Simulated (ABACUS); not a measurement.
# WN2 (R-3m) in ABACUS: further runs

One crystal, WN2, is run at these levels: PBE; tasks: equation of state.

All numbers are computed with ABACUS 3.10.1; they aren't measurements. Logs are shortened: lines on timing, memory, paths and dates and some standing lists are left out, and cuts for length are marked.

## (1) Starting point

The structure is trigonal, space group R-3m (No. 166). The conventional cell has a = 2.890 Å, b = 2.890 Å, c = 16.400 Å, α = 90.00°, β = 90.00°, γ = 120.00°. Around W (site symmetry -3m) lie 6 W at 2.89 Å and 8 N at 2.90 to 3.06 Å. Around N (site symmetry 3m) lie 3 N at 1.70 Å.

## (2) Equation of state, PBE, 12.39 Å³/atom (volume scaled by 0.94)

INPUT

```
INPUT_PARAMETERS
suffix              WN2
calculation         scf
basis_type          lcao
pseudo_dir          ./
orbital_dir         ./
symmetry            1
dft_functional      pbe
ecutwfc             100
pseudo_rcut         10
nspin               1
nbands              16
ks_solver           genelpa
smearing_method     fd
smearing_sigma      0.00367493
scf_thr             1e-07
scf_nmax            100
mixing_type         broyden
mixing_beta         0.7
cal_force           1
cal_stress          1
out_mul             1
```

STRU

```
ATOMIC_SPECIES
W 183.8400 W.upf
N 14.0070 N.upf

NUMERICAL_ORBITAL
W_confined-atom_7au_3s2p2d1f.orb
N_confined-atom_6au_2s2p1d.orb

LATTICE_CONSTANT
1.8897261246

LATTICE_VECTORS
1.4155019271 0.8172404187 5.3550707277
-1.4155019271 0.8172404187 5.3550707277
0.0000000000 -1.6344808373 5.3550707277

ATOMIC_POSITIONS
Direct

W
0.0
1
0.0000000000 0.0000000000 0.0000000000 1 1 1

N
0.0
2
0.8230000000 0.8230000000 0.8230000000 1 1 1
0.1770000000 0.1770000000 0.1770000000 1 1 1
```

KPT

```
K_POINTS
0
Gamma
11 11 11 0 0 0
```

Potentials or basis: PseudoDojo NC SR 0.4.1 PBE standard, DZP LCAO (the cutoffs set its grid).

Started as:

```sh
> OMP_NUM_THREADS=1 mpirun -np 4 abacus > log
```

running log:

```text
ABACUS v3.10.1

               Atomic-orbital Based Ab-initio Computation at UStc

 ------------------------------------------------------------------------------------

 READING GENERAL INFORMATION
                           global_out_dir = OUT.WN2/
                           global_in_card = INPUT
                               pseudo_dir = ./
                              orbital_dir = ./
                                    DSIZE = 4
                                    GSIZE = 1

 READING UNITCELL INFORMATION
                                    ntype = 2
                  lattice constant (Bohr) = 1.88973
              lattice constant (Angstrom) = 1

 READING ATOM TYPE 1
                               atom label = W
                      L=0, number of zeta = 3
                      L=1, number of zeta = 2
                      L=2, number of zeta = 2
                      L=3, number of zeta = 1
             number of atom for this type = 1

 READING ATOM TYPE 2
                               atom label = N
                      L=0, number of zeta = 2
                      L=1, number of zeta = 2
                      L=2, number of zeta = 1
             number of atom for this type = 2

                        TOTAL ATOM NUMBER = 3
DIRECT COORDINATES
    atom                   x                   y                   z     mag                  vx                  vy                  vz
taud_W1            0.0000000000        0.0000000000        0.0000000000  0.0000        0.0000000000        0.0000000000        0.0000000000
taud_N1            0.8230000000        0.8230000000        0.8230000000  0.0000        0.0000000000        0.0000000000        0.0000000000
taud_N2            0.1770000000        0.1770000000        0.1770000000  0.0000        0.0000000000        0.0000000000        0.0000000000

                          Volume (Bohr^3) = 250.826
                             Volume (A^3) = 37.1686

 Lattice vectors: (Cartesian coordinate: in unit of a_0)
              +1.4155            +0.81724            +5.35507
              -1.4155            +0.81724            +5.35507
                   +0            -1.63448            +5.35507
 Reciprocal vectors: (Cartesian coordinate: in unit of 2 pi/a_0)
            +0.353232           +0.203938          +0.0622463
            -0.353232           +0.203938          +0.0622463
                   +0           -0.407877          +0.0622463
 The esolver type has been set to : ksdft_lcao

                PAO radial cut off (Bohr) = 10

 Read in pseudopotential file is W.upf
                     pseudopotential type = NC
          exchange-correlation functional = PBE
                 nonlocal core correction = 1
                        valence electrons = 14
[... 214 lines left out ...]
                        Radius(unit:lat0) = 9.59
                                   glayer = [ 5, 5, 5 ]
                             glayer_minus = [ 4, 4, 4 ]

Find the coordinate range of the input atom(unit:lat0).
                                  min_tau = [ -11.3, -13.1, -64.3 ]
                                  max_tau = [ 11.3, 13.1, 77.5 ]
                                BoxNumber = [ 9, 9, 9 ]

 SETUP EXTENDED REAL SPACE GRID FOR GRID INTEGRATION
                          real space grid = [ 72, 72, 72 ]
                 big cell numbers in grid = [ 24, 24, 24 ]
             meshcell numbers in big cell = [ 3, 3, 3 ]
                        extended fft grid = [ 37, 37, 37 ]
                dimension of extened grid = [ 99, 99, 99 ]
                            UnitCellTotal = 125
              Atom number in sub-FFT-grid = 3
    Local orbitals number in sub-FFT-grid = 52
                                ParaV.nnr = 30844
                                 init_chg = atomic

 LCAO ALGORITHM --------------- ION=   1  ELEC=   1--------------------------------

 Density error is 0.0725449370152
----------------------------------------------------------
     Energy           Rydberg                 eV
----------------------------------------------------------
 E_KohnSham     -192.5644186238      -2619.9733253410
 E_Harris       -192.8389945547      -2623.7091225354
 E_Fermi        0.9468061542         12.8819585990
----------------------------------------------------------
[... 113 lines left out ...]
 Density error is 4.17529404147e-08
----------------------------------------------------------
     Energy           Rydberg                 eV
----------------------------------------------------------
 E_KohnSham     -192.5800569224      -2620.1860953087
 E_KS(sigma->0) -192.5793799230      -2620.1768842593
 E_Harris       -192.5800557452      -2620.1860792923
 E_band         -13.0143688608       -177.0695723807
 E_one_elec     -34.7975091568       -473.4444007396
 E_Hartree      28.5653474667        388.6514908976
 E_xc           -44.5779472656       -606.5140879552
 E_Ewald        -141.7685939680      -1928.8606754127
 E_entropy(-TS) -0.0013539988        -0.0184220988
 E_descf        0.0000000000         0.0000000000
 E_exx          0.0000000000         0.0000000000
 E_Fermi        0.9516252075         12.9475251830
----------------------------------------------------------

 charge density convergence is achieved
 final etot is -2620.1860953 eV
 EFERMI = 12.947525183 eV

 STATE ENERGY(eV) AND OCCUPATIONS    NSPIN == 1
 1/146 kpoint (Cartesian) = 0.0000 0.0000 0.0000 (1074 pws)
       1       -61.5271     0.00150263
       2       -26.0191     0.00150263
       3       -25.0299     0.00150263
       4       -25.0299     0.00150263
       5       -8.02038     0.00150263
       6        4.48135     0.00150263
[... 8 lines left out ...]
      15        15.1720    7.16563e-23
      16        15.1720    7.16563e-23
[... 76 lines left out ...]
       3       -25.8946     0.00901578
       4       -25.2404     0.00901578
       5       -4.96743     0.00901578
       6       -1.80050     0.00901578
[... 8 lines left out ...]
      15        15.6144    6.17522e-26
      16        17.7785    9.85649e-45

[... levels at 140 further k points ...]

 correction force for each atom along direction 1 is 4.16334e-15
 correction force for each atom along direction 2 is -1.59329e-14
 correction force for each atom along direction 3 is -3.43082e-14
------------------------------------------------------------------------------------------
 TOTAL-FORCE (eV/Angstrom)
------------------------------------------------------------------------------------------
                        W1         0.0000000000         0.0000000000         0.0000000000
                        N1         0.0000000000         0.0000000000        -0.6758712137
                        N2         0.0000000000         0.0000000000         0.6758712137
------------------------------------------------------------------------------------------

----------------------------------------------------------------
 TOTAL-STRESS (KBAR)
----------------------------------------------------------------
       -82.4041813593        -0.0000000000        -0.0000000000
         0.0000000000       -82.4041813559         0.0000000005
        -0.0000000000         0.0000000005      -121.5118373368
----------------------------------------------------------------
 TOTAL-PRESSURE: -95.440067 KBAR

 --------------------------------------------
 !FINAL_ETOT_IS -2620.1860953087089001 eV
 --------------------------------------------
```

stdout:

```text
ABACUS v3.10.1,Local thread limit: 64

               Atomic-orbital Based Ab-initio Computation at UStc

%%%%%%%%%%%%%%%%%%%%%%%%%%%%%%%%%%%%%%%%%%%%%%%%%%%%%%%%%%%%%%%%%%%%%%%%%%%%%%%%%%%%%%%%%%%%%%%%%%%%%%%%%
[... 39 lines left out ...]
 TOTAL-STRESS (KBAR)
----------------------------------------------------------------
       -82.4041813593        -0.0000000000        -0.0000000000
         0.0000000000       -82.4041813559         0.0000000005
        -0.0000000000         0.0000000005      -121.5118373368
----------------------------------------------------------------
 TOTAL-PRESSURE: -95.440067 KBAR
```

mulliken.txt:

```text
 0
CALCULATE THE MULLIkEN ANALYSIS FOR EACH ATOM
 Total charge:	24
Decomposed Mulliken populations
0                              Zeta of W              Spin 1
[... 28 lines left out ...]

fz^3                                   0              0.0232
fxz^2                                  0              0.0140
fyz^2                                  0              0.0139
fzx^2-zy^2                             0              0.0104
fxyz                                   0              0.0111
fx^3-3*xy^2                            0              0.0119
f3yx^2-y^3                             0              0.0327
SUM OVER M                                            0.1173
SUM OVER M+Zeta                                       0.1173

SUM OVER M+Zeta+L                                    13.7172

Total Charge on atom:                  W             13.7172
[... 53 lines left out ...]
SUM OVER M+Zeta+L                                     5.1414

Total Charge on atom:                  N              5.1414
```

Wall time 22 s (4 MPI ranks of AMD EPYC 7B13 (Zen 3), shared host); peak memory 0.56 GiB.

What came out:

| Property | Result |
| --- | --- |
| Free energy | -2620.1861 eV |
| Pressure | -9.5 GPa |
| Largest force | 0.676 eV/Å |
| Band gap on the k mesh | none (metal or under the smearing width) |
| Mulliken charges | W +0.28; N -0.14 e |

Caveat: the atomic orbitals were generated for these runs and aren't a published set; Mulliken charges move with the basis; the basis of atomic orbitals isn't converged, which shifts pressures, moduli and gaps.

## (3) Equation of state, PBE, 12.65 Å³/atom (volume scaled by 0.96)

INPUT is that of step 2.

STRU, as its differences from that of step 2:

```diff
@@ -12,5 +12,5 @@
 LATTICE_VECTORS
-1.4155019271 0.8172404187 5.3550707277
--1.4155019271 0.8172404187 5.3550707277
-0.0000000000 -1.6344808373 5.3550707277
+1.4254705790 0.8229958225 5.3927837359
+-1.4254705790 0.8229958225 5.3927837359
+0.0000000000 -1.6459916450 5.3927837359
```

KPT is that of step 2.

Potentials or basis: PseudoDojo NC SR 0.4.1 PBE standard, DZP LCAO (the cutoffs set its grid).

Started as:

```sh
> OMP_NUM_THREADS=1 mpirun -np 4 abacus > log
```

Wall time 22 s (4 MPI ranks of AMD EPYC 7B13 (Zen 3), shared host); peak memory 0.56 GiB.

Results (log left out):

```yaml
Free_energy: -2620.1319 eV
Pressure: -12.3 GPa
Largest_force: 0.577 eV/Å
Band_gap_on_the_k_mesh: none (metal or under the smearing width)
Mulliken_charges: W +0.28; N -0.14 e
```

Caveat: the atomic orbitals were generated for these runs and aren't a published set; Mulliken charges move with the basis; the basis of atomic orbitals isn't converged, which shifts pressures, moduli and gaps.

## (4) Equation of state, PBE, 12.92 Å³/atom (volume scaled by 0.98)

INPUT is that of step 3.

STRU, as its differences from that of step 3:

```diff
@@ -12,5 +12,5 @@
 LATTICE_VECTORS
-1.4254705790 0.8229958225 5.3927837359
--1.4254705790 0.8229958225 5.3927837359
-0.0000000000 -1.6459916450 5.3927837359
+1.4353017212 0.8286718351 5.4299765232
+-1.4353017212 0.8286718351 5.4299765232
+0.0000000000 -1.6573436703 5.4299765232
```

KPT is that of step 3.

Started as:

```sh
> OMP_NUM_THREADS=1 mpirun -np 4 abacus > log
```

Wall time 22 s (4 MPI ranks of AMD EPYC 7B13 (Zen 3), shared host); peak memory 0.56 GiB.

Results (log left out):

```
Free energy            : -2620.0646 eV
Pressure               : -14.9 GPa
Largest force          : 0.486 eV/Å
Band gap on the k mesh : none (metal or under the smearing width)
Mulliken charges       : W +0.28; N -0.14 e
```

Caveat: the atomic orbitals were generated for these runs and aren't a published set; Mulliken charges move with the basis; the basis of atomic orbitals isn't converged, which shifts pressures, moduli and gaps.

## (5) Equation of state, PBE, 13.18 Å³/atom

INPUT is that of step 4.

STRU, as its differences from that of step 4:

```diff
@@ -12,5 +12,5 @@
 LATTICE_VECTORS
-1.4353017212 0.8286718351 5.4299765232
--1.4353017212 0.8286718351 5.4299765232
-0.0000000000 -1.6573436703 5.4299765232
+1.4450000000 0.8342711390 5.4666666667
+-1.4450000000 0.8342711390 5.4666666667
+0.0000000000 -1.6685422780 5.4666666667
```

KPT is that of step 4.

Started as:

```sh
> OMP_NUM_THREADS=1 mpirun -np 4 abacus > log
```

Wall time 22 s (4 MPI ranks of AMD EPYC 7B13 (Zen 3), shared host); peak memory 0.56 GiB.

It converged, with:

| Quantity | Value |
| --- | --- |
| Free energy | -2619.9854 eV |
| Pressure | -17.2 GPa |
| Largest force | 0.405 eV/Å |
| Band gap on the k mesh | none (metal or under the smearing width) |
| Mulliken charges | W +0.27; N -0.14 e |

Caveat: the atomic orbitals were generated for these runs and aren't a published set; Mulliken charges move with the basis; the basis of atomic orbitals isn't converged, which shifts pressures, moduli and gaps.

## (6) Equation of state, PBE, 13.44 Å³/atom (volume scaled by 1.02)

INPUT is that of step 5.

STRU, as its differences from that of step 5:

```diff
@@ -12,5 +12,5 @@
 LATTICE_VECTORS
-1.4450000000 0.8342711390 5.4666666667
--1.4450000000 0.8342711390 5.4666666667
-0.0000000000 -1.6685422780 5.4666666667
+1.4545698153 0.8397962744 5.5028708123
+-1.4545698153 0.8397962744 5.5028708123
+0.0000000000 -1.6795925489 5.5028708123
```

KPT is that of step 5.

Potentials or basis: PseudoDojo NC SR 0.4.1 PBE standard, DZP LCAO (the cutoffs set its grid).

Started as:

```sh
> OMP_NUM_THREADS=1 mpirun -np 4 abacus > log
```

Wall time 23 s (4 MPI ranks of AMD EPYC 7B13 (Zen 3), shared host); peak memory 0.56 GiB.

The run converged. Its results:

```
Free energy            : -2619.8955 eV
Pressure               : -19.2 GPa
Largest force          : 0.329 eV/Å
Band gap on the k mesh : none (metal or under the smearing width)
Mulliken charges       : W +0.27; N -0.14 e
```

Caveat: the atomic orbitals were generated for these runs and aren't a published set; Mulliken charges move with the basis; the basis of atomic orbitals isn't converged, which shifts pressures, moduli and gaps.

## (7) Equation of state, PBE, 13.71 Å³/atom (volume scaled by 1.04)

INPUT is that of step 6.

STRU, as its differences from that of step 6:

```diff
@@ -12,5 +12,5 @@
 LATTICE_VECTORS
-1.4545698153 0.8397962744 5.5028708123
--1.4545698153 0.8397962744 5.5028708123
-0.0000000000 -1.6795925489 5.5028708123
+1.4640153385 0.8452496498 5.5386047409
+-1.4640153385 0.8452496498 5.5386047409
+0.0000000000 -1.6904992996 5.5386047409
```

KPT is that of step 6.

Started as:

```sh
> OMP_NUM_THREADS=1 mpirun -np 4 abacus > log
```

It took 21 s on 4 MPI ranks of AMD EPYC 7B13 (Zen 3), shared host; peak memory 0.56 GiB.

Results (log left out):

- Free energy: -2619.7962 eV
- Pressure: -21.0 GPa
- Largest force: 0.256 eV/Å
- Band gap on the k mesh: none (metal or under the smearing width)
- Mulliken charges: W +0.27; N -0.14 e

Caveat: the atomic orbitals were generated for these runs and aren't a published set; Mulliken charges move with the basis; the basis of atomic orbitals isn't converged, which shifts pressures, moduli and gaps.

## (8) Equation of state, PBE, 13.97 Å³/atom (volume scaled by 1.06)

INPUT is that of step 7.

STRU, as its differences from that of step 7:

```diff
@@ -12,5 +12,5 @@
 LATTICE_VECTORS
-1.4640153385 0.8452496498 5.5386047409
--1.4640153385 0.8452496498 5.5386047409
-0.0000000000 -1.6904992996 5.5386047409
+1.4733405284 0.8506335507 5.5738834293
+-1.4733405284 0.8506335507 5.5738834293
+0.0000000000 -1.7012671014 5.5738834293
```

KPT is that of step 7.

Started as:

```sh
> OMP_NUM_THREADS=1 mpirun -np 4 abacus > log
```

It took 20 s on 4 MPI ranks of AMD EPYC 7B13 (Zen 3), shared host; peak memory 0.56 GiB.

The run converged. Its results:

- Free energy: -2619.6884 eV
- Pressure: -22.6 GPa
- Largest force: 0.186 eV/Å
- Band gap on the k mesh: none (metal or under the smearing width)
- Mulliken charges: W +0.27; N -0.14 e

Caveat: the atomic orbitals were generated for these runs and aren't a published set; Mulliken charges move with the basis; the basis of atomic orbitals isn't converged, which shifts pressures, moduli and gaps.

## (9) Equation of state, PBE

Potentials or basis: PseudoDojo NC SR 0.4.1 PBE standard, DZP LCAO (the cutoffs set its grid).

This step only gathers the single runs of the series.

Results:

- Equilibrium volume: 11.67 Å³/atom (rough: see the caveat)
- Bulk modulus at fixed shape and positions: 179 GPa (rough)

Energy against volume, from the lowest point:
```
volume (Å³/atom)  energy (meV/atom)
          12.390               0.00
          12.653              18.05
          12.917              40.50
          13.180              66.91
          13.444              96.86
          13.708             129.97
          13.971             165.90
```

Caveat: the atomic orbitals were generated for these runs and aren't a published set; the minimum lies near or beyond the end of the volumes run; the cell was scaled at fixed shape and fractional positions, which overstates the stiffness of a crystal with free parameters, most of all of layers and chains; the basis of atomic orbitals isn't converged, which shifts pressures, moduli and gaps. Spin-orbit coupling is left out, which matters for the levels of W.
